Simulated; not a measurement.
The system is YNi2B2C.

```
CELL_PARAMETERS angstrom
-1.77439 1.77439 5.18626
1.77439 -1.77439 5.18626
1.77439 1.77439 -5.18626
ATOMIC_POSITIONS crystal
Y 0.50000 0.50000 0.00000
Ni 0.25000 0.75000 0.50000
Ni 0.75000 0.25000 0.50000
C 0.00000 0.00000 0.00000
B 0.85610 0.85610 0.00000
B 0.14390 0.14390 0.00000
```

The cell is a database's computed one.

- Program: an electronic-structure code
- Task: relaxation of cell and atoms
- Functional: PBEsol
- Potentials or basis: built-in PAW
- Cutoff: 420 eV (not typed: the program's choice for these potentials)
- k mesh: 11 × 11 × 11
- Occupations: fermi-dirac, width 0.05 eV
- Spin: collinear spin, ferromagnetic start
- Starting moments: [0.0, 1.0, 1.0, 0.0, 0.0, 0.0] μB

At the start: volume 10.89 Å³/atom.

Where does the relaxation end?

It ends after 7 steps and the volume is 10.56 Å³/atom (-3.0 %); space group I4/mmm (No. 139, to 0.05 Å); moment 0.00 μB per cell.

Step by step:
```tsv
step	energy change (eV)	largest force (eV/Å)	volume (Å³)
1	0.0000	0.2168	65.32
2	-0.0376	0.1867	63.88
3	-0.0418	0.0947	63.33
4	-0.0422	0.0065	63.34
5	-0.0404	0.0063	63.34
6	-0.0404	0.0003	63.33
7	-0.0404	0.0003	63.33
```

Final structure:
```
Y Ni C B
1.0
    -1.75087    1.75087    5.16468
     1.75087   -1.75087    5.16468
     1.75087    1.75087   -5.16468
Y Ni C B
1 2 1 2
Cartesian
  0.0000 0.0000 5.1647
  1.7509 0.0000 2.5823
  0.0000 1.7509 2.5823
  0.0000 0.0000 0.0000
  0.0000 0.0000 8.8364
  0.0000 0.0000 1.4929
```

Caveat: the plane-wave basis is chosen anew once the cell has moved, so the energies of steps on either side of that aren't comparable; the PAW data sets come from PBE, with cores solved anew for the run's functional, which leaves a small shift of forces and pressure; the starting moments weren't kept.

Cost: the PBEsol cell relaxation behind this (6 atoms in its input) took 70 s on 2 threads of Intel Xeon 6975P-C (Granite Rapids), with a peak memory of 0.73 GiB. Launch command: `dft run input.yaml --threads 2 --pin off --max-ram 5632MiB --backend cpu --events-out ev --progress --plain --runs-dir out`. The host was shared, and the program was a development build.
